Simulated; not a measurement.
# WN2 (R-3m): equation of state

Aim: energy against volume of WN2 in PBE, for its equilibrium volume and stiffness.

All numbers are computed with an electronic-structure code; they aren't measurements. Logs are shortened: lines on timing, memory, paths and dates and some standing lists are left out, and cuts for length are marked.

## Step 1: Starting point

It takes space group R-3m (No. 166, trigonal). Conventional cell: a = 2.890 Å, b = 2.890 Å, c = 16.400 Å, α = 90.00°, β = 90.00°, γ = 120.00°. W (site symmetry -3m) has 6 W at 2.89 Å and 8 N at 2.90 to 3.06 Å as nearest neighbours. N (site symmetry 3m) is surrounded by 3 N at 1.70 Å.

## Step 2: Equation of state, PBE

Potentials or basis: all-electron LAPW, scalar-relativistic.

This step only gathers the single runs of the series.

What came out:

```yaml
Equilibrium_volume: "11.50 Å³/atom (rough: see the caveat)"
Bulk_modulus_at_fixed_shape_and_positions: 183 GPa (rough)
```

Energy against volume, from the lowest point:
| volume (Å³/atom) | energy (meV/atom) |
| --- | --- |
| 12.390 | 0.00 |
| 12.653 | 21.59 |
| 12.917 | 47.37 |
| 13.180 | 76.89 |
| 13.444 | 109.78 |
| 13.708 | 145.65 |
| 13.971 | 184.17 |

Caveat: the minimum lies near or beyond the end of the volumes run; the cell was scaled at fixed shape and fractional positions, which overstates the stiffness of a crystal with free parameters, most of all of layers and chains. Spin-orbit coupling is left out, which matters for the levels of W.

Time and hardware: the PBE equation of state behind this (3 atoms in its input) took 4.4 min on 2 threads of Intel Xeon at 2.7 GHz. The host was shared with other jobs. The program was a development build.
